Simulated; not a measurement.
Input of a run:

input.yaml

```yaml
crystal:
  lattice:
    - [4.17876004, 0.0, 0.0]
    - [0.0, 4.17876004, 0.0]
    - [0.0, 0.0, 4.17876004]
  atoms:
    - { symbol: Hg, position: [0.5, 0.5, 0.5] }
    - { symbol: Ba, position: [0.0, 0.0, 0.0] }
hamiltonian:
  xc: pbe
  pseudopotentials: { kind: paw }
kpoints:
  mp_grid: { grid: [7, 7, 7] }
  band_path:
    path:
      - [[0.0, 0.0, 0.0], [0.0, 0.5, 0.0], [0.5, 0.5, 0.0], [0.0, 0.0, 0.0], [0.5, 0.5, 0.5], [0.0, 0.5, 0.0]]
      - [[0.5, 0.5, 0.0], [0.5, 0.5, 0.5]]
    npoints: 14
scf:
  occupations: { method: fermi_dirac, width: 0.05 }
  n_extra_bands: 6
output:
  forces: true
  stress: true
  eigenvalues: true
  fatbands: true
  write_density: true
  write_potential: true
  elf: true
  volumetric_format: npy
```

Potentials or basis: built-in PAW.

Run with:

```sh
$ dft run input.yaml --threads 2 --pin off --max-ram 5632MiB --backend cpu --events-out ev --progress --plain --runs-dir out
```

(1) Estimate the band gap on the k mesh.

(2) Estimate the pressure.

Results:

(1) none (metal or under the smearing width).

(2) 0.5 GPa.

Caveat: spin-orbit coupling is left out, which moves the levels of the heavy elements.

The PBE band structure behind this (2 atoms in its input) needed 3.6 s on 2 threads of Arm Neoverse V1, with a peak memory of 0.35 GiB. The host was shared, and the program was a development build.
